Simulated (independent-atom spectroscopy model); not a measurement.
Simulated ion backscattering from a thin film (Rutherford cross sections with L'Ecuyer screening, mean atomic weights, no energy loss or resonances); ideal resolution, and atoms about as light as the ion give no peak. Conditions: 1 MeV ⁴He ions, scattering angle 160°.

Q: Which composition gives this spectrum?

```
energy (keV)  relative intensity
         371                 3.8
         783                28.0
         890               100.0
```

In this model the signal per atom, relative to the largest, is 0.0191 for the peak at 371, 0.280 for the peak at 783, 1.00 for the peak at 890.

A. CsCuO
B. CsCuO₂
C. Cs₂CuO₂
D. CsCu₃O₂

A: B. Assignments: 371 O, 783 Cu, 890 Cs. Intensity over signal per atom gives O 3.8/0.0191 ≈ 200, Cu 28.0/0.280 ≈ 100, Cs 100.0/1.00 ≈ 100, in the ratio 2 : 1 : 1.
